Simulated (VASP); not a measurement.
## AlAs under changes of volume

One of the cells (23.270 Å³/atom); the others are scaled copies at fixed shape and fractional positions:

```xyz
4
Lattice="4.0289 0.0000 0.0000 -2.0145 3.4891 0.0000 0.0000 0.0000 6.6214" Properties=species:S:1:pos:R:3 pbc="T T T"
As    2.0145    1.1630    5.7958
As    0.0000    2.3261    2.4851
Al    2.0145    1.1630    3.3152
Al    0.0000    2.3261    0.0045
```

Measurements of this composition are mostly on another form, of space group No. 216.

```yaml
Program: VASP 6.6.1
Functional: PBE
Potentials_or_basis: VASP PAW PBE potentials, release 64 (As, Al)
Cutoff: 520 eV
k_mesh: 8 × 8 × 4
Occupations: fermi-dirac, width 0.05 eV
Spin: no spin polarisation
```

```csv
volume (Å³/atom),energy over the lowest point (meV/atom),pressure (GPa),gap on the mesh (eV),largest force (eV/Å)
21.445,46.21,7.7,1.70,0.025
21.901,27.19,5.7,1.71,0.020
22.357,13.57,3.9,1.73,0.015
23.270,?,?,?,?
23.726,0.00,-0.5,1.66,0.003
24.182,3.14,-1.7,1.57,0.001
```

Problem. What does the run at 23.270 Å³/atom give?

Solution. Energy over the lowest point 0.42 meV/atom; pressure 0.8 GPa; gap on the mesh 1.72 eV; largest force 0.007 eV/Å.

Worked out: A Birch-Murnaghan fit of order 3 (a polynomial in V^(-2/3)) to the other rows has its minimum at 23.55 Å³/atom with B0 = V·E''(V) = 67 GPa and B' = 4.3 at fixed shape and positions, which overstates the stiffness. It gives 0.42 meV/atom at 23.270 Å³/atom, against the run's 0.42, and -dE/dV = 0.8 GPa, against 0.8. A parabola through the other rows of the gap, of slope -1.96 eV per unit of ln V there, gives 1.69 eV, against the run's 1.72.

Energies are extrapolated to zero smearing.

A mesh can miss the band edges. Spin-orbit coupling on As is left out.

Cost: 6 timed runs behind this (PBE equation of state; inputs of 4 atoms) took 19 to 24 s of wall time each (median 22 s), on one MPI rank of AMD EPYC 9R45 (Zen 5). Launch command: `mpirun -np 1 vasp_std > vasp.out`. The hosts were shared with other jobs.
